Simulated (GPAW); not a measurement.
# InTe (Pm-3m) in GPAW: single point with LDA

Aim: the single point of InTe with LDA.

Program: GPAW 26.7.0. These are calculated values, not measurements. Logs are shortened: lines on timing, memory, paths and dates and some standing lists are left out, and cuts for length are marked. The log counts tension as positive stress, the text compression.

### 1 The structure

Symmetry: Pm-3m, No. 221, cubic system. Conventional cell: a = 3.882 Å, b = 3.882 Å, c = 3.882 Å, α = 90.00°, β = 90.00°, γ = 90.00°. Te (site symmetry m-3m) is surrounded by 8 In at 3.36 Å. In (site symmetry m-3m) has 8 Te at 3.36 Å as nearest neighbours.

The cell comes from a database or a generator and needn't be the stable form of this composition.

### 2 Single point, LDA

The input, run.py:

```python
from ase.dft.bandgap import bandgap
from ase.io import read, write
from ase.units import GPa
from gpaw import GPAW, PW

atoms = read('POSCAR')

calc = GPAW(mode=PW(500),
            xc='LDA',
            kpts={'size': (6, 6, 6), 'gamma': True},
            occupations={'name': 'fermi-dirac', 'width': 0.05},
            nbands=18,
            maxiter=120,
            txt='gpaw.txt')
atoms.calc = calc
energy = atoms.get_potential_energy()
forces = atoms.get_forces()
stress = atoms.get_stress()
calc.write('gs.gpw')
write('result.traj', atoms)
print(f'Energy: {energy:.6f} eV')
print('Forces (eV/A):')
print(forces.round(4))
print('Stress (GPa):', (stress / GPa).round(3))
print('Fermi level:', round(calc.get_fermi_level(), 4), 'eV')
print(f'Gap: {bandgap(calc)[0]:.4f} eV, direct: {bandgap(calc, direct=True)[0]:.4f} eV')
```

The input, POSCAR:

```
InTe
1.0
    3.8823560000      0.0000000000      0.0000000000
    0.0000000000      3.8823560000      0.0000000000
    0.0000000000      0.0000000000      3.8823560000
Te In
1 1
Direct
    0.5000000000      0.5000000000      0.5000000000
    0.0000000000      0.0000000000      0.0000000000
```

Potentials or basis: the program's PAW data sets (release 1.2.1) made for this functional, pw.

Run with:

```
$ OMP_NUM_THREADS=1 python run.py
```

gpaw.txt:

```text
__  _  _
 | _ |_)|_||  |
 |__||  | ||/\| - 26.7.0

Input parameters:
  mode=PW(ecut=500.0),
  kpts=MonkhorstPack(size=(6, 6, 6), gamma=True),
  maxiter=120,
  nbands=18,
  occupations=Occupations(name='fermi-dirac', width=0.05),
  xc=XC(name='LDA')

Diagonalizing LCAO Hamiltonian
Converting LCAO to pw mode
   .---------.
  /|         |
 * |         |
 | |         |
 | |   Te    |
 | .---------.
 |/         /
 In--------*

Atoms  # Å, Bohr magnetons
|   | symbol |        x |        y |        z |    initial magnetic moments |
|---|--------|----------|----------|----------|-----------------------------|
| 0 |     Te | 1.941178 | 1.941178 | 1.941178 | ( 0.0000,  0.0000,  0.0000) |
| 1 |     In | 0.000000 | 0.000000 | 0.000000 | ( 0.0000,  0.0000,  0.0000) |

Unit cell  # Å
| periodic |        x |        y |        z |  lengths |    angles |
|----------|----------|----------|----------|----------|-----------|
|      yes | 3.882356 | 0.000000 | 0.000000 | 3.882356 | 90.000000 |
|      yes | 0.000000 | 3.882356 | 0.000000 | 3.882356 | 90.000000 |
|      yes | 0.000000 | 0.000000 | 3.882356 | 3.882356 | 90.000000 |

Number of symmetries: 48
Symmetry operations  # r_c * U_cc + t_c -> r_c
|    | kind |            matrix            |
|----|------|------------------------------|
|  0 |  E   |  1, 0, 0,  0, 1, 0,  0, 0, 1 |
|  1 |  σ   |  1, 0, 0,  0, 1, 0,  0, 0,-1 |
|  2 |  σ   |  1, 0, 0,  0, 0, 1,  0, 1, 0 |
|  3 |  C4  |  1, 0, 0,  0, 0, 1,  0,-1, 0 |
|  4 |  C4  |  1, 0, 0,  0, 0,-1,  0, 1, 0 |
|  5 |  σ   |  1, 0, 0,  0, 0,-1,  0,-1, 0 |
|  6 |  σ   |  1, 0, 0,  0,-1, 0,  0, 0, 1 |
|  7 |  C2  |  1, 0, 0,  0,-1, 0,  0, 0,-1 |
|  8 |  σ   |  0, 1, 0,  1, 0, 0,  0, 0, 1 |
|  9 |  C2  |  0, 1, 0,  1, 0, 0,  0, 0,-1 |
| 10 |  C3  |  0, 1, 0,  0, 0, 1,  1, 0, 0 |
| 11 |  S6  |  0, 1, 0,  0, 0, 1, -1, 0, 0 |
| 12 |  S6  |  0, 1, 0,  0, 0,-1,  1, 0, 0 |
| 13 |  C3  |  0, 1, 0,  0, 0,-1, -1, 0, 0 |
| 14 |  C4  |  0, 1, 0, -1, 0, 0,  0, 0, 1 |
| 15 |  S4  |  0, 1, 0, -1, 0, 0,  0, 0,-1 |
| 16 |  C3  |  0, 0, 1,  1, 0, 0,  0, 1, 0 |
| 17 |  S6  |  0, 0, 1,  1, 0, 0,  0,-1, 0 |
| 18 |  σ   |  0, 0, 1,  0, 1, 0,  1, 0, 0 |
| 19 |  C4  |  0, 0, 1,  0, 1, 0, -1, 0, 0 |
| 20 |  C2  |  0, 0, 1,  0,-1, 0,  1, 0, 0 |
| 21 |  S4  |  0, 0, 1,  0,-1, 0, -1, 0, 0 |
| 22 |  S6  |  0, 0, 1, -1, 0, 0,  0, 1, 0 |
| 23 |  C3  |  0, 0, 1, -1, 0, 0,  0,-1, 0 |
| 24 |  S6  |  0, 0,-1,  1, 0, 0,  0, 1, 0 |
| 25 |  C3  |  0, 0,-1,  1, 0, 0,  0,-1, 0 |
| 26 |  C4  |  0, 0,-1,  0, 1, 0,  1, 0, 0 |
| 27 |  σ   |  0, 0,-1,  0, 1, 0, -1, 0, 0 |
| 28 |  S4  |  0, 0,-1,  0,-1, 0,  1, 0, 0 |
| 29 |  C2  |  0, 0,-1,  0,-1, 0, -1, 0, 0 |
| 30 |  C3  |  0, 0,-1, -1, 0, 0,  0, 1, 0 |
| 31 |  S6  |  0, 0,-1, -1, 0, 0,  0,-1, 0 |
| 32 |  C4  |  0,-1, 0,  1, 0, 0,  0, 0, 1 |
| 33 |  S4  |  0,-1, 0,  1, 0, 0,  0, 0,-1 |
| 34 |  S6  |  0,-1, 0,  0, 0, 1,  1, 0, 0 |
| 35 |  C3  |  0,-1, 0,  0, 0, 1, -1, 0, 0 |
| 36 |  C3  |  0,-1, 0,  0, 0,-1,  1, 0, 0 |
| 37 |  S6  |  0,-1, 0,  0, 0,-1, -1, 0, 0 |
| 38 |  σ   |  0,-1, 0, -1, 0, 0,  0, 0, 1 |
| 39 |  C2  |  0,-1, 0, -1, 0, 0,  0, 0,-1 |
| 40 |  σ   | -1, 0, 0,  0, 1, 0,  0, 0, 1 |
| 41 |  C2  | -1, 0, 0,  0, 1, 0,  0, 0,-1 |
| 42 |  C2  | -1, 0, 0,  0, 0, 1,  0, 1, 0 |
| 43 |  S4  | -1, 0, 0,  0, 0, 1,  0,-1, 0 |
| 44 |  S4  | -1, 0, 0,  0, 0,-1,  0, 1, 0 |
| 45 |  C2  | -1, 0, 0,  0, 0,-1,  0,-1, 0 |
| 46 |  C2  | -1, 0, 0,  0,-1, 0,  0, 0, 1 |
| 47 |  i   | -1, 0, 0,  0,-1, 0,  0, 0,-1 |

BZ-sampling:
  Number of BZ points: 216
  Number of IBZ points: 20

  Monkhorst-Pack size: [6, 6, 6]
  Monkhorst-Pack shift: [0.08333333333333333, 0.08333333333333333, 0.08333333333333333]

K-points  # in reciprocal-cell coordinates
|     |                                coordinates |     weight |
|-----|--------------------------------------------|------------|
|   0 | (  0.00000000,   0.00000000,   0.00000000) | 0.00462963 |
|   1 | (  0.16666667,   0.00000000,   0.00000000) | 0.02777778 |
|   2 | (  0.16666667,   0.16666667,   0.00000000) | 0.05555556 |
|   3 | (  0.16666667,   0.16666667,   0.16666667) | 0.03703704 |
|   4 | (  0.33333333,   0.00000000,   0.00000000) | 0.02777778 |
|   5 | (  0.33333333,   0.16666667,   0.00000000) | 0.11111111 |
|   6 | (  0.33333333,   0.16666667,   0.16666667) | 0.11111111 |
|   7 | (  0.33333333,   0.33333333,   0.00000000) | 0.05555556 |
|   8 | (  0.33333333,   0.33333333,   0.16666667) | 0.11111111 |
|   9 | (  0.33333333,   0.33333333,   0.33333333) | 0.03703704 |
| ... |                                            |            |
|  19 | (  0.50000000,   0.50000000,   0.50000000) | 0.00462963 |

Plane wave coefficients: 1503
Cutoff: 500.0 eV

Spin-components: 1 (collinear spins)
Bands:           18
Projectors:      11
Spin-degeneracy: 2
Datatype:        complex128

Parallelization:
  kpt:    1
  domain: 1
  band:   1

Density:
  Valence electrons: 19.0
  Components: 1
  Grid points: [21 21 21]
  Charge: 0.0  # |e|

Potential:
  Grid points: [21 21 21]

species:
  Te:
    name:    Tellurium
    Z:       52.0
    valence: 6
    core:    46
    charge:  0.0  # [|e|]
    compensation charges:
      type: gauss
      rc: 0.36  # [Å]
      lmax: 2
    cutoffs:
      filter: 2.09  # [Å]
      core: 3.17  # [Å]
    projectors
    | kind |    occ | energy [eV] | rcut [Å] |
    |------|--------|-------------|----------|
    |   5s |  2.000 |     -15.337 |    1.180 |
    |   5p |  4.000 |      -6.113 |    1.196 |
    |    s |        |      11.875 |    1.180 |
    |    p |        |      21.098 |    1.196 |
    |    d |        |       0.000 |    1.238 |

    Using partial waves for Te as LCAO basis

  In:
    name:    Indium
    Z:       49.0
    valence: 13
    core:    36
    charge:  0.0  # [|e|]
    compensation charges:
      type: gauss
      rc: 0.36  # [Å]
      lmax: 2
    cutoffs:
      filter: 2.09  # [Å]
      core: 2.48  # [Å]
    projectors
    | kind |    occ | energy [eV] | rcut [Å] |
    |------|--------|-------------|----------|
    |   5s |  2.000 |      -8.474 |    1.185 |
    |   5p |  1.000 |      -2.700 |    1.244 |
    |   4d | 10.000 |     -18.723 |    1.148 |
    |    s |        |      18.738 |    1.185 |
    |    p |        |      24.512 |    1.244 |
    |    d |        |       8.489 |    1.148 |

    Using partial waves for In as LCAO basis

Reference energy: -344471.786565  # eV

eigensolver:
  PPCG
  Converge bands: occupied
  niter=2

density mixing:
  MSR1-Mixer
  Pratt-step length: 0.05
  Maximum mixing coefficient: 0.75
  Old densities: 10
  SVD Regularization: 0.005
  Good broyden scale: 1.0
  Trust region scale: 1.0
  Backstep threshold: 4.0
  History deletion threshold: 6.0
  Fourier metric: weight=20.0, sigma=0.015

occupation numbers:
  Fermi-Dirac:
    width: 0.0500  # eV

poisson solver:
  ecut: 4000.0  # eV

xc functional:
  name: None

convergence criteria:
- Maximum [total energy] change in last 3 cyles: 0.0005 eV / valence electron
- Maximum integral of absolute [dens]ity change: 0.0001 electrons / valence electron
- Maximum integral of absolute [eigenst]ate change: 4e-08 eV^2 / valence electron
maximum number of iterations: 120

SCF iterations
|iter     | |      energy | eigst |  dens |
|---------|-|-------------|-------|-------|
|iter:   1| |   -7.462380 | -0.45 |       |
|iter:   2| |   -7.447994 | -2.52 | -1.49 |
|iter:   3| |   -7.393617 | -2.66 | -1.53 |
|iter:   4| |   -7.391367 | -3.75 | -2.08 |
|iter:   5| |   -7.391325c| -4.79 | -2.62 |
|iter:   6| |   -7.391349c| -5.88 | -3.29 |
|iter:   7| |   -7.391342c| -7.30 | -4.01c|
|iter:   8| |   -7.391341c| -7.80c| -4.81c|

Converged in 8 steps
Energy contributions relative to reference atoms: (reference = -344471.786565)

Energy contributions:
  Kinetic:          12.235600
  Coulomb:         -12.108659
  Zero:              0.264706
  External:          0.000000
  Xc:               -7.775955
  Entropy:          -0.014065
  Spinorbit:         0.000000
  ----------------------------
  Free energy:      -7.398374
  Extrapolated:     -7.391341

dipole moment: (-13.188037, -13.188037, -13.188037)  # |e|*Ang

Fermi level: 5.973
Eigenvalues  # (at kpt = [0.000, 0.000, 0.000])
| band index |      eig [eV] | occ [0-2] |
|------------|---------------|-----------|
|          0 |        -8.177 |     2.000 |
|        ... |               |           |
|          2 |        -8.087 |     2.000 |
|          3 |        -8.087 |     2.000 |
|          4 |        -8.087 |     2.000 |
|          5 |        -6.118 |     2.000 |
|          6 |         2.590 |     2.000 |
|          7 |         4.675 |     2.000 |
|          8 |         4.675 |     2.000 |
|          9 |         4.675 |     2.000 |
|         10 |        10.264 |     0.000 |
|         11 |        10.264 |     0.000 |
|         12 |        12.997 |     0.000 |
|         13 |        12.997 |     0.000 |
|         14 |        12.997 |     0.000 |
|         15 |        17.927 |     0.000 |
|         16 |        17.927 |     0.000 |
|         17 |        17.933 |     0.000 |

No gap
No difference between direct/indirect transitions

Forces  # eV/Ang
|        x |        y |        z |
|----------|----------|----------|
| -0.00000 | -0.00000 | -0.00000 |  # Te   0
| -0.00000 |  0.00000 |  0.00000 |  # In   1

Stress tensor  # eV/Ang^3
|         x |         y |        z |
|-----------|-----------|----------|
|  0.029258 | -0.000000 | 0.000000 |
| -0.000000 |  0.029258 | 0.000000 |
|  0.000000 |  0.000000 | 0.029258 |

# Writing to gs.gpw (mode='')
```

It took 9.7 s on 1 thread of Arm Neoverse V1, shared host; peak memory 0.14 GiB.

Results:

- Free energy: -7.3984 eV
- Pressure: -4.7 GPa
- Band gap on the k mesh: none (metal or under the smearing width)

Caveat: the cutoff is short for stress and forces, so pressures can be off by a GPa or more.
